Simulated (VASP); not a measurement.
# AgAu under changes of volume

One of the cells (16.831 Å³/atom); the others are scaled copies at fixed shape and fractional positions:

```xyz
2
Lattice="2.8861 0.0000 0.0000 -1.4431 2.4995 0.0000 0.0000 0.0000 4.6663" Properties=species:S:1:pos:R:3 pbc="T T T"
Au    1.4431    0.8332    0.0000
Ag    0.0000    0.0000    2.3332
```

The cell comes from a database or a generator and needn't be the stable form of this composition.

* Program: VASP 6.6.1
* Functional: PBEsol
* Potentials or basis: VASP PAW PBE potentials, release 64 (Au, Ag)
* Cutoff: 520 eV
* k mesh: 8 × 8 × 6
* Occupations: fermi-dirac, width 0.05 eV
* Spin: no spin polarisation

```tsv
volume (Å³/atom)	energy over the lowest point (meV/atom)	pressure (GPa)
16.158	13.01	6.5
16.494	?	?
16.831	0.00	-0.1
17.168	2.86	-2.7
17.504	10.74	-4.9
```

What does the run at 16.494 Å³/atom give?

Energy over the lowest point 3.06 meV/atom; pressure 3.0 GPa.

Worked out: A Birch-Murnaghan fit of order 2 (a polynomial in V^(-2/3)) to the other rows has its minimum at 16.84 Å³/atom with B0 = V·E''(V) = 140 GPa at fixed shape and positions, which overstates the stiffness. It gives 3.29 meV/atom at 16.494 Å³/atom, against the run's 3.06, and -dE/dV = 3.0 GPa, against 3.0.

Energies are extrapolated to zero smearing.

Caveats: the PAW data sets were made with another functional, which shifts forces and pressure a little.

Cost: 5 timed runs behind this (PBEsol equation of state; inputs of 2 atoms) took 20 to 21 s of wall time each (median 20 s), on one MPI rank of AMD EPYC 7R43 (Zen 3). Launch command: `mpirun -np 1 vasp_std > vasp.out`. The hosts were shared with other jobs, which can slow a run.
